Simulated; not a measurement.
# Zr under changes of volume

One of the cells (23.719 Å³/atom); the others are scaled copies at fixed shape and fractional positions:

```xyz
1
Lattice="-1.8100 1.8100 1.8100 1.8100 -1.8100 1.8100 1.8100 1.8100 -1.8100" Properties=species:S:1:pos:R:3 pbc="T T T"
Zr    0.0000    0.0000    0.0000
```

This isn't the form of Zr at room conditions, which is hcp.

```yaml
Program: an electronic-structure code
Functional: LDA
Potentials_or_basis: built-in PAW
Cutoff: "420 eV (not typed: the program's choice for these potentials)"
k_mesh: 10 × 10 × 10
Occupations: fermi-dirac, width 0.05 eV
Spin: no spin polarisation
```

| volume (Å³/atom) | energy over the lowest point (meV/atom) | pressure (GPa) |
| --- | --- | --- |
| 22.296 | 0.00 | -5.4 |
| 22.770 | 18.80 | -7.0 |
| 23.245 | 42.31 | -8.5 |
| 23.719 | ? | ? |
| 24.193 | 101.05 | -11.0 |
| 24.668 | 135.47 | -12.1 |
| 25.142 | 172.94 | -13.1 |

**Question.** What does the run at 23.719 Å³/atom give?

**Answer.** Energy over the lowest point 69.89 meV/atom; pressure -9.8 GPa.

Worked out: A Birch-Murnaghan fit of order 3 (a polynomial in V^(-2/3)) to the other rows has no minimum within the range. It gives 69.82 meV/atom at 23.719 Å³/atom, against the run's 69.89, and -dE/dV = -9.9 GPa, against -9.8.

Energies are extrapolated to zero smearing.

Caveats: the PAW data sets come from PBE, with cores solved anew for the run's functional, which leaves a small shift of forces and pressure.

Time and hardware: 7 timed runs behind this (LDA single point) took 0.43 to 0.54 s of wall time each (median 0.44 s), on 2 threads of Arm Neoverse V2. Launch command: `dft run input.yaml --threads 2 --pin off --max-ram 5632MiB --backend cpu --events-out ev --progress --plain --runs-dir out`. The hosts were shared, so the times are rough. The program was a development build.
